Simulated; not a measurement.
**SrHfO3**

```
Sr Hf O
1.0
     4.06900    0.00000    0.00000
     0.00000    4.06900    0.00000
     0.00000    0.00000    4.06900
Sr Hf O
1 1 3
Direct
  0.00000 0.00000 0.00000
  0.50000 0.50000 0.50000
  0.50000 0.50000 0.00000
  0.00000 0.50000 0.50000
  0.50000 0.00000 0.50000
```

Atoms are numbered in the order listed.

The cell comes from COD entry 1010425, which wasn't checked; take it as a given geometry. It is an old determination, and later ones may differ.

No spin–orbit coupling, which matters for the heavy atoms here.

Levels of theory: DFT, PBE, all-electron LAPW, scalar-relativistic; DFT, PBE, PAW with the program's default frozen-core files, scalar-relativistic; DFT, PBE, all-electron PAW with datasets made for the crystal, scalar-relativistic.

For LAPW: a Γ-centred 6×6×6 k mesh, Fermi–Dirac smearing of 0.02 eV, basis error target 1 meV/atom, no spin polarisation. PAW takes a cutoff of 420 eV at this cell. The crystal-made all-electron datasets (AE datasets) take a cutoff of 480 eV at this cell. The runs share mesh, smearing and spin set-up. Values come from LAPW unless marked.

Spin–orbit coupling is left out, which moves gradients at and beside heavy atoms by some per cent and at worst by a factor of two.

```yaml
Pressure_at_this_cell: 10.78 GPa
Band_gap: 3.88 eV, indirect from R (0.5, 0.5, 0.5) to Γ
Smallest_direct_gap_on_the_path: 4.00 eV
Löwdin_charges_with_0.32_e_of_the_cell_spilling_out_of_the_atomic_basis_so_their_sizes_and_signs_hang_on_that_basis: Sr1 1.77, Hf2 1.11, O3 -0.85 e
Bader_charges_from_the_PAW_run: Sr1 +1.59, Hf2 +2.59, O3 -1.39 e
Field_gradients_Vzz_crystal-made_datasets: Sr1 0 (under 0.004), Hf2 0 (under 0.004), O3 -2.07 (η = 0.00) in 10²¹ V/m²
Volume_per_atom: 13.47 Å³
```

Cost: 3 timed runs behind this (inputs of 5 atoms) took 16 to 35 s of wall time each, on 2 threads (processor not recorded). The program was a development build.
